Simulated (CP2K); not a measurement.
Crystal: Bi2SO2.

```xyz
10
Lattice="3.8773 0.0000 0.0000 0.0000 11.9637 0.0000 0.0000 0.0000 3.8426" Properties=species:S:1:pos:R:3 pbc="T T T"
Bi    0.3128    4.2605    0.0000
Bi    3.5645    7.7032    0.0000
Bi    2.2514    1.7213    1.9213
Bi    1.6259   10.2424    1.9213
S     1.9386    5.9818    1.9213
S     0.0000    0.0000    0.0000
O     0.2288    2.9803    1.9213
O     3.6485    8.9834    1.9213
O     2.1674    3.0016    0.0000
O     1.7099    8.9621    0.0000
```

The cell comes from a database or a generator and needn't be the stable form of this composition.

Base run:

- Program: CP2K 2026.2
- Functional: PBEsol
- Potentials or basis: POTENTIAL_UZH Bi GTH-PBE-q5, S GTH-PBE-q6, O GTH-PBE-q6; TZVP-MOLOPT-PBE-GTH basis
- Density cutoff: 8163 eV
- k mesh: 7 × 3 × 7
- Occupations: fermi-dirac, width 0.05 eV
- Spin: no spin polarisation

Its results: band gap on the k mesh 0.71 eV, indirect (least direct gap 1.13 eV).

Question: The run is repeated on the same cell with these changes: functional from PBEsol to TB-mBJ; density cutoff from 8163 eV to 11565 eV; cutoff of the grids from 600 Ry to 850 Ry. What comes out?

Answer: Band gap on the k mesh 1.21 eV, indirect (least direct gap 1.62 eV).

Caveats: spin-orbit coupling is left out, which as a rule narrows the gap of such compounds by several tenths of an eV; the basis of atomic orbitals isn't converged, which shifts pressures, moduli and gaps; this is a model potential without an energy functional, so only levels have meaning (some runs).

Wall time of the runs with 10 atoms in the input: PBEsol band structure, 65 s; TB-mBJ band structure, 4.8 min. They ran on 3 MPI ranks of Arm Neoverse N1. Launch command: `OMP_NUM_THREADS=1 mpirun -n 3 cp2k.psmp -i bi2so2_bands.inp -o bi2so2_bands.out`. The times give a sense of scale, and aren't a controlled comparison. The hosts were shared, so the times are rough.
